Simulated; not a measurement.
## EuMg2Sb2: relaxation of cell and atoms with RPBE+D4

EuMg2Sb2:

```
Eu Sb Mg
1.0
     4.69500    0.00000    0.00000
    -2.34750    4.06599    0.00000
     0.00000    0.00000    7.72400
Eu Sb Mg
1 2 2
Direct
  0.00000 0.00000 0.00000
  0.33333 0.66667 0.25290
  0.66667 0.33333 0.74710
  0.66667 0.33333 0.36920
  0.33333 0.66667 0.63080
```

```
Program             : unnamed code
Task                : relaxation of cell and atoms
Functional          : RPBE
Dispersion          : D4
Potentials or basis : built-in PAW
Cutoff              : 420 eV (not typed: the program's choice for these potentials)
k mesh              : 7 × 7 × 4
Occupations         : fermi-dirac, width 0.05 eV
Spin                : collinear spin, ferromagnetic start
Starting moments    : [7.0, 0.0, 0.0, 0.0, 0.0] μB
```

```json
{
 "Relaxed volume": "28.54 Å³/atom",
 "Relaxed cell": "a = 4.673 Å, b = 4.673 Å, c = 7.545 Å, α = 90.00°, β = 90.00°, γ = 120.00°",
 "Space group after relaxing (to 0.05 Å)": "P-3m1 (No. 164)",
 "Energy gained by relaxing": "4.8 meV/atom",
 "Ionic steps": "5",
 "Pressure after relaxing": "0.0 GPa",
 "Band gap on the k mesh": "none (metal or under the smearing width)",
 "Net moment": "7.00 μB per cell",
 "Absolute moment": "7.19 μB per cell",
 "Site moments": "Eu +6.84; Sb -0.03; Mg -0.00 μB"
}
```

The path:
```
step  energy change (eV)  largest force (eV/Å)  volume (Å³)
   1              0.0000                0.0949       147.45
   2             -0.0233                0.0593       142.44
   3             -0.0247                0.0367       142.52
   4             -0.0249                0.0018       142.70
   5             -0.0238                0.0017       142.70
```

Final structure:
```
CELL_PARAMETERS angstrom
4.67322 0.00000 0.00000
-2.33661 4.04712 0.00000
0.00000 0.00000 7.54529
ATOMIC_POSITIONS crystal
Eu 0.00000 0.00000 0.00000
Sb 0.33333 0.66667 0.24809
Sb 0.66667 0.33333 0.75191
Mg 0.66667 0.33333 0.36871
Mg 0.33333 0.66667 0.63129
```

Levels at points of the mesh, in eV from the Fermi level:
Spin up:
| k point | band 34 | band 35 | band 36 | band 37 | band 38 | band 39 | band 40 | band 41 |
| --- | --- | --- | --- | --- | --- | --- | --- | --- |
| (0.00, 0.00, 0.00) | -0.26 | 0.03 | 0.04 | 0.04 | 0.97 | 1.10 | 1.28 | 1.45 |
| (0.00, 0.00, -0.50) | -0.26 | -0.25 | -0.12 | -0.12 | 0.76 | 1.28 | 1.28 | 1.67 |
Spin down:
```csv
k point,band 26,band 27,band 28,band 29,band 30,band 31,band 32,band 33,band 34,band 35
"(0.00, 0.00, 0.00)",-2.01,-2.01,-0.88,-0.88,-0.71,0.85,1.32,1.81,2.03,2.03
"(0.00, 0.00, -0.50)",-2.88,-1.71,-1.71,-1.39,-1.39,1.01,1.65,1.80,1.80,3.48
```

Run time: 56 s on 2 threads of Arm Neoverse V2 (shared host), peak memory 0.63 GiB.

Caveat: the plane-wave basis is chosen anew once the cell has moved, so the energies of steps on either side of that aren't comparable; spin-orbit coupling is left out, which moves the levels of the heavy elements; a cell with one magnetic atom can't hold antiferromagnetic order, which such compounds often take; without U or exact exchange the f levels are misplaced, which can close gaps and shift moments and volumes; pairwise dispersion overbinds metals, which lowers pressure and volume; the PAW data sets come from PBE, with cores solved anew for the run's functional, which leaves a small shift of forces and pressure. The state reached can hang on the start; a lower one may exist.
